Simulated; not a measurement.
Crystal: Ti3Nb.

```
CELL_PARAMETERS angstrom
4.13343 0.00000 0.00000
0.00000 4.13343 0.00000
0.00000 0.00000 4.13343
ATOMIC_POSITIONS crystal
Nb 0.00000 0.00000 0.00000
Ti 0.50000 0.50000 0.00000
Ti 0.50000 0.00000 0.50000
Ti 0.00000 0.50000 0.50000
```

The cell comes from a database or a generator and needn't be the stable form of this composition.

Base run:

| Item | Value |
| --- | --- |
| Program | unnamed code |
| Functional | PBEsol |
| Potentials or basis | all-electron LAPW, scalar-relativistic |
| Cutoff | 200 eV |
| Density cutoff | 799 eV |
| Basis error allowed | 0.002 eV/atom |
| k mesh | 7 × 7 × 7 |
| Occupations | fermi-dirac, width 0.05 eV |
| Spin | no spin polarisation |

Its results: pressure -5.0 GPa.

Task: The run is repeated on the same cell with these changes: functional from PBEsol to LDA. What comes out?

Result: Pressure -9.2 GPa.

LDA binds more tightly than PBEsol, so the same cell stands under less pressure.

Not every run made on this cell is shown here.

Wall time of the runs with 4 atoms in the input: PBEsol band structure, 10 s; LDA band structure, 11 s. They ran on 2 threads of Intel Xeon Platinum 8488C (Sapphire Rapids). This isn't a like-for-like benchmark. The hosts were shared, so the times are rough. The program was a development build.
